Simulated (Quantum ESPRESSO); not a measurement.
Here is a Quantum ESPRESSO 7.5 calculation.

Contents of pw.in:

```
&CONTROL
  calculation = 'scf'
  prefix = 'pwscf'
  outdir = './tmp'
  pseudo_dir = './pseudo'
  tprnfor = .true.
  tstress = .true.
  disk_io = 'low'
/
&SYSTEM
  ibrav = 0
  A = 3.16013092
  nat = 2
  ntyp = 2
  ecutwfc = 82
  nbnd = 30
  occupations = 'smearing'
  smearing = 'fd'
  degauss = 0.00367493
  noncolin = .true.
  lspinorb = .true.
/
&ELECTRONS
  conv_thr = 4d-10
  electron_maxstep = 120
  mixing_beta = 0.5
/
ATOMIC_SPECIES
Nb    92.9064 Nb.upf
C     12.0110 C.upf
CELL_PARAMETERS alat
   0.0000000000    0.7071067802    0.7071067802
   0.7071067802    0.0000000000    0.7071067802
   0.7071067802    0.7071067802    0.0000000000
ATOMIC_POSITIONS alat
Nb     0.0000000000    0.0000000000    0.0000000000
C      0.7071067802    0.7071067802    0.7071067802
K_POINTS automatic
10 10 10 0 0 0
```

File bands.in:

```
&CONTROL
  calculation = 'bands'
  prefix = 'pwscf'
  outdir = './tmp'
  pseudo_dir = './pseudo'
  disk_io = 'low'
  verbosity = 'high'
/
&SYSTEM
  ibrav = 0
  A = 3.16013092
  nat = 2
  ntyp = 2
  ecutwfc = 82
  nbnd = 30
  occupations = 'smearing'
  smearing = 'fd'
  degauss = 0.00367493
  noncolin = .true.
  lspinorb = .true.
/
&ELECTRONS
  conv_thr = 1d-08
  electron_maxstep = 120
  mixing_beta = 0.5
  diago_full_acc = .true.
/
ATOMIC_SPECIES
Nb    92.9064 Nb.upf
C     12.0110 C.upf
CELL_PARAMETERS alat
   0.0000000000    0.7071067802    0.7071067802
   0.7071067802    0.0000000000    0.7071067802
   0.7071067802    0.7071067802    0.0000000000
ATOMIC_POSITIONS alat
Nb     0.0000000000    0.0000000000    0.0000000000
C      0.7071067802    0.7071067802    0.7071067802
K_POINTS crystal
60
 0.0000000000  0.0000000000  0.0000000000 1
 0.0625000000  0.0000000000  0.0625000000 1
 0.1250000000  0.0000000000  0.1250000000 1
 0.1875000000  0.0000000000  0.1875000000 1
 0.2500000000  0.0000000000  0.2500000000 1
 0.3125000000  0.0000000000  0.3125000000 1
 0.3750000000  0.0000000000  0.3750000000 1
 0.4375000000  0.0000000000  0.4375000000 1
 0.5000000000  0.0000000000  0.5000000000 1
 0.5000000000  0.0625000000  0.5625000000 1
 0.5000000000  0.1250000000  0.6250000000 1
 0.5000000000  0.1875000000  0.6875000000 1
 0.5000000000  0.2500000000  0.7500000000 1
 0.4375000000  0.3125000000  0.7500000000 1
 0.3750000000  0.3750000000  0.7500000000 1
 0.3375000000  0.3375000000  0.6750000000 1
 0.3000000000  0.3000000000  0.6000000000 1
 0.2625000000  0.2625000000  0.5250000000 1
 0.2250000000  0.2250000000  0.4500000000 1
 0.1875000000  0.1875000000  0.3750000000 1
 0.1500000000  0.1500000000  0.3000000000 1
 0.1125000000  0.1125000000  0.2250000000 1
 0.0750000000  0.0750000000  0.1500000000 1
 0.0375000000  0.0375000000  0.0750000000 1
 0.0000000000  0.0000000000  0.0000000000 1
 0.0625000000  0.0625000000  0.0625000000 1
 0.1250000000  0.1250000000  0.1250000000 1
 0.1875000000  0.1875000000  0.1875000000 1
 0.2500000000  0.2500000000  0.2500000000 1
 0.3125000000  0.3125000000  0.3125000000 1
 0.3750000000  0.3750000000  0.3750000000 1
 0.4375000000  0.4375000000  0.4375000000 1
 0.5000000000  0.5000000000  0.5000000000 1
 0.5250000000  0.4500000000  0.5250000000 1
 0.5500000000  0.4000000000  0.5500000000 1
 0.5750000000  0.3500000000  0.5750000000 1
 0.6000000000  0.3000000000  0.6000000000 1
 0.6250000000  0.2500000000  0.6250000000 1
 0.5833333333  0.2500000000  0.6666666667 1
 0.5416666667  0.2500000000  0.7083333333 1
 0.5000000000  0.2500000000  0.7500000000 1
 0.5000000000  0.2857142857  0.7142857143 1
 0.5000000000  0.3214285714  0.6785714286 1
 0.5000000000  0.3571428571  0.6428571429 1
 0.5000000000  0.3928571429  0.6071428571 1
 0.5000000000  0.4285714286  0.5714285714 1
 0.5000000000  0.4642857143  0.5357142857 1
 0.5000000000  0.5000000000  0.5000000000 1
 0.4821428571  0.4821428571  0.5357142857 1
 0.4642857143  0.4642857143  0.5714285714 1
 0.4464285714  0.4464285714  0.6071428571 1
 0.4285714286  0.4285714286  0.6428571429 1
 0.4107142857  0.4107142857  0.6785714286 1
 0.3928571429  0.3928571429  0.7142857143 1
 0.3750000000  0.3750000000  0.7500000000 1
 0.6250000000  0.2500000000  0.6250000000 1
 0.5937500000  0.1875000000  0.5937500000 1
 0.5625000000  0.1250000000  0.5625000000 1
 0.5312500000  0.0625000000  0.5312500000 1
 0.5000000000  0.0000000000  0.5000000000 1
```

Potentials or basis: PseudoDojo 0.4 FR PBE standard.

The run is started by

```console
$ OMP_NUM_THREADS=1 pw.x -in pw.in > pw.out
$ OMP_NUM_THREADS=1 pw.x -in bands.in > bands.out
```

Problem. Predict the pressure.

Solution. 3.6 GPa.

Problem. What does it give for the band gap on the k mesh?

Solution. None (metal or under the smearing width).

Levels at the corners of the path, in eV from the Fermi level:
| point | band 12 | band 13 | band 14 | band 15 | band 16 | band 17 | band 18 | band 19 | band 20 | band 21 |
| --- | --- | --- | --- | --- | --- | --- | --- | --- | --- | --- |
| Γ | -1.28 | -1.28 | -1.28 | -1.19 | -1.19 | -0.20 | -0.20 | -0.13 | -0.13 | -0.13 |
| X | -4.12 | -3.80 | -3.80 | -1.31 | -1.31 | -1.18 | -1.18 | 2.06 | 2.06 | 3.24 |
| W | -4.58 | -4.40 | -4.40 | -4.25 | -4.25 | 1.60 | 1.60 | 1.60 | 1.60 | 3.30 |
| K | -5.10 | -4.16 | -4.16 | -3.44 | -3.44 | -0.24 | -0.24 | 2.54 | 2.54 | 3.48 |
| Γ | -1.28 | -1.28 | -1.28 | -1.19 | -1.19 | -0.20 | -0.20 | -0.13 | -0.13 | -0.13 |
| L | -7.50 | -5.09 | -5.09 | -5.05 | -5.05 | 2.19 | 2.19 | 2.20 | 2.20 | 3.63 |
| U | -5.10 | -4.16 | -4.16 | -3.44 | -3.44 | -0.24 | -0.24 | 2.54 | 2.54 | 3.48 |
| W | -4.58 | -4.40 | -4.40 | -4.25 | -4.25 | 1.60 | 1.60 | 1.60 | 1.60 | 3.30 |
| L | -7.50 | -5.09 | -5.09 | -5.05 | -5.05 | 2.19 | 2.19 | 2.20 | 2.20 | 3.63 |
| K | -5.10 | -4.16 | -4.16 | -3.44 | -3.44 | -0.24 | -0.24 | 2.54 | 2.54 | 3.48 |
| U | -5.10 | -4.16 | -4.16 | -3.44 | -3.44 | -0.24 | -0.24 | 2.54 | 2.54 | 3.48 |
| X | -4.12 | -3.80 | -3.80 | -1.31 | -1.31 | -1.18 | -1.18 | 2.06 | 2.06 | 3.24 |

Cost: the PBE band structure with spin-orbit coupling behind this (2 atoms in its input) took 3.3 min (wall time) on one thread of Arm Neoverse V1. The host was shared, so the time is rough.
